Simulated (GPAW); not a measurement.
# CrSe2 (P-3m1) in GPAW: equation of state

How stiff is CrSe2 in PBE, and what volume does it want? The cell is scaled to several volumes.

Everything below comes from runs of GPAW 26.7.0. Logs are shortened: lines on timing, memory, paths and dates and some standing lists are left out, and cuts for length are marked. The log counts tension as positive stress, the text compression.

**1. The crystal as given**

The structure is trigonal, space group P-3m1 (No. 164). The conventional cell has a = 3.528 Å, b = 3.528 Å, c = 5.773 Å, α = 90.00°, β = 90.00°, γ = 120.00°. Se (site symmetry 3m) has 3 Cr at 2.49 Å as nearest neighbours. Cr (site symmetry -3m) has 6 Se at 2.49 Å as nearest neighbours.

The cell comes from a database or a generator and needn't be the stable form of this composition.

**2. Equation of state, PBE, collinear spin, ferromagnetic start**

Input file run.py:

```python
from ase import Atoms
from ase.eos import EquationOfState
from ase.io import Trajectory
from ase.units import GPa
from gpaw import GPAW, PW

atoms = Atoms(['Se', 'Se', 'Cr'],
              cell=[[3.5280658036, 0.0, 0.0],
                    [-1.7640329018, 3.0553946121, 0.0],
                    [0.0, 0.0, 5.7730268628]],
              scaled_positions=[[0.3333333333, 0.6666666667, 0.24714899],
                                [0.6666666667, 0.3333333333, 0.75285101],
                                [0.0, 0.0, 0.0]],
              pbc=True)
atoms.set_initial_magnetic_moments([0.0, 0.0, 3.0])

traj = Trajectory('eos.traj', 'w')
volumes, energies = [], []
for x in [0.94, 0.96, 0.98, 1.0, 1.02, 1.04, 1.06]:
    a = atoms.copy()
    a.set_cell(atoms.cell * x**(1 / 3), scale_atoms=True)
    calc = GPAW(mode=PW(600),
                xc='PBE',
                kpts={'size': (9, 9, 5), 'gamma': True},
                occupations={'name': 'fermi-dirac', 'width': 0.05},
                nbands=20,
                convergence={'density': 1e-05, 'energy': 1e-05},
                maxiter=150,
                txt=f'eos-{x:.2f}.txt')
    a.calc = calc
    energies.append(a.get_potential_energy(force_consistent=True))
    volumes.append(a.get_volume())
    p = -a.get_stress()[:3].mean() / GPa
    calc.write(f'eos-{x:.2f}.gpw')
    traj.write(a)
    print(f'{x:.2f} {volumes[-1]:10.4f} A^3 {energies[-1]:14.6f} eV {p:9.3f} GPa', flush=True)

v0, e0, B = EquationOfState(volumes, energies, eos='birchmurnaghan').fit()
print(f'V0 = {v0:.4f} A^3, E0 = {e0:.6f} eV, B0 = {B / GPa:.2f} GPa')
```

Potentials or basis: GPAW PAW data sets (gpaw-data 1.2.1), pw.

Run with:

```sh
> OMP_NUM_THREADS=1 python run.py
```

Output:

```text
__  _  _
 | _ |_)|_||  |
 |__||  | ||/\| - 26.7.0

Input parameters:
  mode=PW(ecut=600.0),
  convergence={'density': 1e-05, 'energy': 1e-05},
  kpts=MonkhorstPack(size=(9, 9, 5), gamma=True),
  maxiter=150,
  nbands=20,
  occupations=Occupations(name='fermi-dirac', width=0.05),
  xc=XC(name='PBE')

Diagonalizing LCAO Hamiltonian
Converting LCAO to pw mode

            Se

         Se

       Cr

Atoms  # Å, Bohr magnetons
|   | symbol |         x |        y |        z |    initial magnetic moments |
|---|--------|-----------|----------|----------|-----------------------------|
| 0 |     Se | -0.000000 | 2.009400 | 1.407514 | ( 0.0000,  0.0000,  0.0000) |
| 1 |     Se |  1.740192 | 1.004700 | 4.287489 | ( 0.0000,  0.0000,  0.0000) |
| 2 |     Cr |  0.000000 | 0.000000 | 0.000000 | ( 0.0000,  0.0000,  3.0000) |

Unit cell  # Å
| periodic |         x |        y |        z |  lengths |     angles |
|----------|-----------|----------|----------|----------|------------|
|      yes |  3.480383 | 0.000000 | 0.000000 | 3.480383 |  90.000000 |
|      yes | -1.740192 | 3.014100 | 0.000000 | 3.480383 |  90.000000 |
|      yes |  0.000000 | 0.000000 | 5.695003 | 5.695003 | 120.000000 |

Number of symmetries: 12
Symmetry operations  # r_c * U_cc + t_c -> r_c
|    | kind |            matrix            |
|----|------|------------------------------|
|  0 |  σ   |  1, 1, 0,  0,-1, 0,  0, 0, 1 |
|  1 |  S6  |  1, 1, 0, -1, 0, 0,  0, 0,-1 |
|  2 |  E   |  1, 0, 0,  0, 1, 0,  0, 0, 1 |
|  3 |  C2  |  1, 0, 0, -1,-1, 0,  0, 0,-1 |
|  4 |  C2  |  0, 1, 0,  1, 0, 0,  0, 0,-1 |
|  5 |  C3  |  0, 1, 0, -1,-1, 0,  0, 0, 1 |
|  6 |  S6  |  0,-1, 0,  1, 1, 0,  0, 0,-1 |
|  7 |  σ   |  0,-1, 0, -1, 0, 0,  0, 0, 1 |
|  8 |  σ   | -1, 0, 0,  1, 1, 0,  0, 0, 1 |
|  9 |  i   | -1, 0, 0,  0,-1, 0,  0, 0,-1 |
| 10 |  C3  | -1,-1, 0,  1, 0, 0,  0, 0, 1 |
| 11 |  C2  | -1,-1, 0,  0, 1, 0,  0, 0,-1 |

BZ-sampling:
  Number of BZ points: 405
  Number of IBZ points: 50

  Monkhorst-Pack size: [9, 9, 5]
  Monkhorst-Pack shift: [0, 0, 0]

K-points  # in reciprocal-cell coordinates
|     |                                coordinates |     weight |
|-----|--------------------------------------------|------------|
|   0 | (  0.00000000,   0.00000000,   0.00000000) | 0.00246914 |
|   1 | (  0.00000000,   0.00000000,   0.20000000) | 0.00493827 |
|   2 | (  0.00000000,   0.00000000,   0.40000000) | 0.00493827 |
|   3 | (  0.11111111,   0.00000000,  -0.40000000) | 0.01481481 |
|   4 | (  0.11111111,   0.00000000,  -0.20000000) | 0.01481481 |
|   5 | (  0.11111111,   0.00000000,   0.00000000) | 0.01481481 |
|   6 | (  0.11111111,   0.00000000,   0.20000000) | 0.01481481 |
|   7 | (  0.11111111,   0.00000000,   0.40000000) | 0.01481481 |
|   8 | (  0.22222222,  -0.11111111,   0.00000000) | 0.01481481 |
|   9 | (  0.22222222,  -0.11111111,   0.20000000) | 0.02962963 |
| ... |                                            |            |
|  49 | (  0.44444444,   0.44444444,   0.40000000) | 0.02962963 |

Plane wave coefficients: 2009
Cutoff: 600.0 eV

Spin-components: 2 (collinear spins)
Bands:           20
Projectors:      16
Spin-degeneracy: 1
Datatype:        complex128

Density:
  Valence electrons: 18.0
  Components: 2
  Grid points: [20 20 35]
  Charge: 0.0  # |e|

Potential:
  Grid points: [20 20 35]

species:
  Se:
    name:    Selenium
    Z:       34.0
    valence: 6
    core:    28
    charge:  0.0  # [|e|]
    compensation charges:
      type: gauss
      rc: 0.27  # [Å]
      lmax: 2
    cutoffs:
      filter: 1.77  # [Å]
      core: 2.67  # [Å]
    projectors
    | kind |    occ | energy [eV] | rcut [Å] |
    |------|--------|-------------|----------|
    |   4s |  2.000 |     -17.277 |    0.847 |
    |   4p |  4.000 |      -6.512 |    1.005 |
    |    s |        |       9.935 |    0.847 |
    |    p |        |      20.699 |    1.005 |
    |    d |        |       0.000 |    0.847 |

    Using partial waves for Se as LCAO basis

  Cr:
    name:    Chromium
    Z:       24.0
    valence: 6
    core:    18
    charge:  0.0  # [|e|]
    compensation charges:
      type: gauss
      rc: 0.35  # [Å]
      lmax: 2
    cutoffs:
      filter: 2.14  # [Å]
      core: 3.04  # [Å]
    projectors
    | kind |    occ | energy [eV] | rcut [Å] |
    |------|--------|-------------|----------|
    |   4s |  1.000 |      -4.007 |    1.164 |
    |   4p |  0.000 |      -0.989 |    1.217 |
    |   3d |  5.000 |      -2.913 |    1.111 |
    |    s |        |      23.205 |    1.164 |
    |    p |        |      26.223 |    1.217 |
    |    d |        |      24.299 |    1.111 |

    Using partial waves for Cr as LCAO basis

Reference energy: -160789.441711  # eV

eigensolver:
  PPCG
  Converge bands: occupied
  niter=2

density mixing:
  MSR1-Mixer
  Pratt-step length: 0.05
  Maximum mixing coefficient: 0.75
  Old densities: 10
  SVD Regularization: 0.005
  Good broyden scale: 1.0
  Trust region scale: 1.0
  Backstep threshold: 4.0
  History deletion threshold: 6.0
  Fourier metric: weight=20.0, sigma=0.015

occupation numbers:
  Fermi-Dirac:
    width: 0.0500  # eV

poisson solver:
  ecut: 4800.0  # eV

xc functional:
  name: PBE with 2 nearest neighbor stencil

convergence criteria:
- Maximum integral of absolute [dens]ity change: 1e-05 electrons / valence electron
- Maximum [total energy] change in last 3 cyles: 1e-05 eV / valence electron
- Maximum integral of absolute [eigenst]ate change: 4e-08 eV^2 / valence electron
maximum number of iterations: 150

SCF iterations
|iter     | |      energy | eigst |  dens |  magmom |
|---------|-|-------------|-------|-------|---------|
|iter:   1| |  -18.745638 | -0.05 |       |  +2.9840|
|iter:   2| |  -17.773895 | -1.61 | -0.65 |  +2.9538|
|iter:   3| |  -17.582378 | -2.42 | -0.83 |  +2.8806|
|iter:   4| |  -17.628490 | -2.75 | -0.99 |  +2.6836|
|iter:   5| |  -17.706602 | -2.60 | -1.10 |  +2.4109|
|iter:   6| |  -17.747516 | -3.02 | -1.35 |  +2.2376|
|iter:   7| |  -17.756396 | -3.53 | -1.77 |  +2.1715|
|iter:   8| |  -17.756975 | -4.63 | -2.25 |  +2.1884|
|iter:   9| |  -17.757045 | -5.62 | -2.87 |  +2.1921|
|iter:  10| |  -17.757059c| -6.23 | -3.27 |  +2.1958|
|iter:  11| |  -17.757058c| -7.35 | -4.01 |  +2.1958|
|iter:  12| |  -17.757058c| -8.01c| -4.39 |  +2.1956|
|iter:  13| |  -17.757058c| -8.32c| -5.01c|  +2.1955|

Converged in 13 steps
Energy contributions relative to reference atoms: (reference = -160789.441711)

Energy contributions:
  Kinetic:           9.215094
  Coulomb:         -13.070724
  Zero:              0.138092
  External:          0.000000
  Xc:              -14.032153
  Entropy:          -0.014734
  Spinorbit:         0.000000
  ----------------------------
  Free energy:     -17.764425
  Extrapolated:    -17.757058

dipole moment: (-4.240896, -7.345448, -13.878884)  # |e|*Ang

Total magnetic moment: (0.000000, 0.000000, 2.195527)

Local magnetic moments
|        x |        y |         z |
|----------|----------|-----------|
| 0.000000 | 0.000000 | -0.132286 |  # Se   0
| 0.000000 | 0.000000 | -0.132286 |  # Se   1
| 0.000000 | 0.000000 |  2.387585 |  # Cr   2

Fermi level: 6.545
Eigenvalues  # (at kpt = [0.000, 0.000, 0.000])
| band index |      eig [eV] | occ [0-1] |      eig [eV] | occ [0-1] |
|------------|---------------|-----------|---------------|-----------|
|          0 |        -7.703 |     1.000 |        -7.809 |     1.000 |
|          1 |        -5.833 |     1.000 |        -6.030 |     1.000 |
|          2 |         0.919 |     1.000 |         1.117 |     1.000 |
|          3 |         3.553 |     1.000 |         4.300 |     1.000 |
|          4 |         3.553 |     1.000 |         4.301 |     1.000 |
|          5 |         5.318 |     1.000 |         7.157 |     0.000 |
|          6 |         5.320 |     1.000 |         7.157 |     0.000 |
|          7 |         5.719 |     1.000 |         7.278 |     0.000 |
|          8 |         7.361 |     0.000 |         7.680 |     0.000 |
|          9 |         7.361 |     0.000 |         7.685 |     0.000 |
|         10 |         7.476 |     0.000 |         8.120 |     0.000 |
|         11 |         9.422 |     0.000 |        10.193 |     0.000 |
|         12 |         9.422 |     0.000 |        10.193 |     0.000 |
|         13 |        12.334 |     0.000 |        12.516 |     0.000 |
|        ... |               |           |               |           |
|         19 |        17.691 |     0.000 |        19.137 |     0.000 |

No gap
No difference between direct/indirect transitions

Stress tensor  # eV/Ang^3
|         x |         y |         z |
|-----------|-----------|-----------|
| -0.023612 | -0.000000 |  0.000000 |
| -0.000000 | -0.023612 |  0.000000 |
|  0.000000 |  0.000000 | -0.028722 |

# Writing to eos-0.96.gpw (mode='')
```

stdout:

```text
0.94    58.4972 A^3     -17.723699 eV     6.171 GPa
0.96    59.7419 A^3     -17.764425 eV     4.056 GPa
0.98    60.9865 A^3     -17.789515 eV     2.159 GPa
1.00    62.2311 A^3     -17.800652 eV     0.457 GPa
1.02    63.4757 A^3     -17.799231 eV    -1.068 GPa
1.04    64.7204 A^3     -17.786595 eV    -2.434 GPa
1.06    65.9650 A^3     -17.763845 eV    -3.655 GPa
V0 = 62.7008 A^3, E0 = -17.801516 eV, B0 = 77.94 GPa
```

It took 8.7 min on 1 thread of Arm Neoverse V2, shared host; peak memory 0.51 GiB.

What came out:

| Item | Value |
| --- | --- |
| Equilibrium volume | 20.90 Å³/atom |
| Bulk modulus at fixed shape and positions | 78 GPa |
| Pressure derivative of the bulk modulus | 4.5 |

Energy against volume, from the lowest point:
```
volume (Å³/atom)  energy (meV/atom)
          19.499              25.65
          19.914              12.08
          20.329               3.71
          20.744               0.00
          21.159               0.47
          21.573               4.69
          21.988              12.27
```

Caveat: the cell was scaled at fixed shape and fractional positions, which overstates the stiffness of a crystal with free parameters, most of all of layers and chains; this functional lacks dispersion, which binds the layers, so the pressure and a relaxed spacing across them are unreliable.
